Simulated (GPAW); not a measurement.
Wanted: an ASE script for a GPAW 26.7.0 run.

| Quantity | Value |
| --- | --- |
| Task | density of states |
| Functional | PBE |
| Dispersion | D3(BJ) |
| Potentials or basis | GPAW PAW data sets (gpaw-data 1.2.1) |
| Cutoff | 510 eV |
| Basis | pw |
| k mesh | 5 × 5 × 5 |
| Occupations | fermi-dirac, width 0.01 eV |
| Spin | no spin polarisation |
| Maxiter | 150 |
| k mesh for the DOS | 7 × 7 × 7 |
| Dos width | 0.1 eV |

The structure of SiRu lies in SiRu.xyz:

```xyz
2
Lattice="2.9161240700 0.0000000000 0.0000000000 0.0000000000 2.9161240700 0.0000000000 0.0000000000 0.0000000000 2.9161240700" Properties=species:S:1:pos:R:3 pbc="T T T"
Ru     0.0000000000      0.0000000000      0.0000000000
Si     1.4580620350      1.4580620350      1.4580620350
```

The cell comes from a database or a generator and needn't be the stable form of this composition.

The input as run:

run.py

```python
import numpy as np
from ase.calculators.mixing import SumCalculator
from ase.dft.bandgap import bandgap
from ase.io import read, write
from ase.units import GPa
from dftd3.ase import DFTD3
from gpaw import GPAW, PW

atoms = read('SiRu.xyz')

calc = GPAW(mode=PW(510),
            xc='PBE',
            kpts={'size': (5, 5, 5), 'gamma': True},
            occupations={'name': 'fermi-dirac', 'width': 0.01},
            nbands=20,
            convergence={'density': 1e-05, 'energy': 1e-05},
            maxiter=150,
            txt='gpaw.txt')
atoms.calc = SumCalculator([calc, DFTD3(method='pbe', damping='d3bj')])
energy = atoms.get_potential_energy()
forces = atoms.get_forces()
stress = atoms.get_stress()
calc.write('gs.gpw')
write('result.traj', atoms)
print(f'Energy: {energy:.6f} eV')
print('Forces (eV/A):')
print(forces.round(4))
print('Stress (GPa):', (stress / GPa).round(3))
print('Fermi level:', round(calc.get_fermi_level(), 4), 'eV')
print(f'Gap: {bandgap(calc)[0]:.4f} eV, direct: {bandgap(calc, direct=True)[0]:.4f} eV')

dense = calc.fixed_density(kpts={'size': (7, 7, 7), 'gamma': True}, update_fermi_level=True,
                           nbands=30, convergence={'bands': 'CBM+6.0', 'eigenstates': 1e-6}, txt='dos.txt')
ef = dense.get_fermi_level()
dos = dense.dos(shift_fermi_level=False)
energies = np.linspace(ef - 14, ef + 6, 401)
spins = [None]
columns = [energies] + [dos.raw_dos(energies, spin=s, width=0.1) for s in spins]
for symbol, l in [('Ru', 0), ('Ru', 1), ('Ru', 2), ('Si', 0), ('Si', 1), ('Si', 2)]:
    for s in spins:
        columns.append(sum(dos.raw_pdos(energies, a=a.index, l=l, spin=s, width=0.1)
                           for a in atoms if a.symbol == symbol))
np.savetxt('dos.dat', np.array(columns).T, fmt='%.4f')
print('Fermi level on the dense mesh:', round(ef, 4), 'eV')
```

Potentials or basis: GPAW PAW data sets (gpaw-data 1.2.1), pw.

Launch:

```console
$ OMP_NUM_THREADS=1 python run.py
```

Results of the run:

* Pressure: -1.8 GPa
* Band gap on the k mesh: 0.66 eV, direct
* Dispersion energy per atom: -0.587 eV

Caveat: the k mesh is coarse (spacing up to 0.43 Å⁻¹), so the values aren't converged; the cutoff is short for stress and forces, so pressures can be off by a GPa or more; an odd mesh through Γ misses points on the zone boundary, where band edges often lie.

It took 3.5 s on 1 thread of AMD EPYC 9B45 (Zen 5), on a shared host, peak memory 0.16 GiB.
